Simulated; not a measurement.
# TaCuN2 under changes of volume

One of the cells (12.377 Å³/atom); the others are scaled copies at fixed shape and fractional positions:

```xyz
4
Lattice="1.5680 0.9053 5.8127 -1.5680 0.9053 5.8127 0.0000 -1.8106 5.8127" Properties=species:S:1:pos:R:3 pbc="T T T"
Ta    0.0000    0.0000    8.7190
Cu    0.0000    0.0000    0.0000
N     0.0000    0.0000   15.3629
N     0.0000    0.0000    2.0751
```

* Program: an electronic-structure code
* Functional: LDA
* Potentials or basis: all-electron LAPW, scalar-relativistic
* Cutoff: 415 eV (chosen from the basis error)
* Basis error allowed: 0.002 eV/atom
* k mesh: 10 × 10 × 10
* Occupations: fermi-dirac, width 0.05 eV
* Spin: no spin polarisation

| volume (Å³/atom) | energy over the lowest point (meV/atom) | pressure (GPa) | gap on the mesh (eV) | largest force (eV/Å) |
| --- | --- | --- | --- | --- |
| 11.634 | 120.79 | 30.5 | 0.90 | 7.690 |
| 11.881 | ? | ? | ? | ? |
| 12.129 | 46.82 | 17.8 | 0.91 | 6.726 |
| 12.377 | 23.70 | 12.3 | 0.92 | 6.284 |
| 12.624 | 8.69 | 7.3 | 0.92 | 5.866 |
| 12.872 | 1.02 | 2.7 | 0.92 | 5.472 |
| 13.119 | 0.00 | -1.4 | 0.92 | 5.099 |

**Question.** What does the run at 11.881 Å³/atom give?

**Answer.** Energy over the lowest point 78.87 meV/atom; pressure 23.8 GPa; gap on the mesh 0.91 eV; largest force 7.194 eV/Å.

Worked out: A Birch-Murnaghan fit of order 3 (a polynomial in V^(-2/3)) to the other rows has its minimum at 13.03 Å³/atom with B0 = V·E''(V) = 213 GPa and B' = 4.1 at fixed shape and positions, which overstates the stiffness. It gives 78.95 meV/atom at 11.881 Å³/atom, against the run's 78.87, and -dE/dV = 23.8 GPa, against 23.8. A straight line through the other rows of the gap, of slope 0.173 eV per unit of ln V, gives 0.91 eV, against the run's 0.91.

Energies are extrapolated to zero smearing.

Caveats: spin-orbit coupling is left out, which moves the levels of the heavy elements; forces of over 1 eV/Å show positions far from the minimum, so gaps and moduli don't describe the material at rest.

A mesh can miss the band edges.

Time and hardware: 7 timed runs behind this (LDA single point; inputs of 4 atoms) needed 44 to 52 s of wall time each (median 50 s), on 2 threads of Intel Xeon Platinum 8488C (Sapphire Rapids). Launch command: `dft run input.yaml --threads 2 --pin off --max-ram 6144MiB --backend cpu --events-out ev --progress --plain --runs-dir out`. The hosts were shared, so the times are rough. The program was a development build.
